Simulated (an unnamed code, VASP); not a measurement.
# AlPt3: VASP beside the unnamed code

```xyz
8
Lattice="-2.7644 2.7644 3.9532 2.7644 -2.7644 3.9532 2.7644 2.7644 -3.9532" Properties=species:S:1:pos:R:3 pbc="T T T"
Al    0.0000    2.7644    1.9766
Al    2.7644    0.0000    1.9766
Pt    0.0000    0.0000    5.9298
Pt    0.0000    0.0000    1.9766
Pt    3.9815    1.2171    0.0000
Pt   -1.2171    1.5473    3.9532
Pt    1.5473    1.2171    3.9532
Pt    1.2171    1.5473    0.0000
```

The cell comes from a database or a generator and needn't be the stable form of this composition.

Alike in both runs: task single point; functional PBE; k mesh 4 × 4 × 4; occupations gaussian, width 0.1 eV; no spin polarisation.

```csv
,VASP,unnamed code
version,VASP 6.6.1,unnamed code
potentials or method,"VASP PAW PBE potentials, release 64 (Al, Pt)","scalar-relativistic, plane waves, PAW"
plane-wave cutoff (eV),520,420
valence electrons in the cell,66,114
```

|  | VASP | unnamed code | unnamed code less VASP |
| --- | --- | --- | --- |
| gap on the k mesh at the Fermi level (eV) | none | none | - |
| pressure (GPa) | -0.9 | -0.5 | +0.35 |
| largest component of the traceless stress (GPa) | 0.56 | 0.57 | +0.011 |
| rms of the force components (eV/Å) | 0.036 | 0.038 | +0.0018 |

Atom by atom the forces differ by 0.002 eV/Å (rms over components). A gap of «none» marks a metal or a gap that the smearing closes. The two sets of potentials don't hold the same shells in valence.

Caveats: the k mesh is coarse (spacing up to 0.40 Å⁻¹), so the values aren't converged. Spin-orbit coupling is left out, which matters for the levels of Pt.
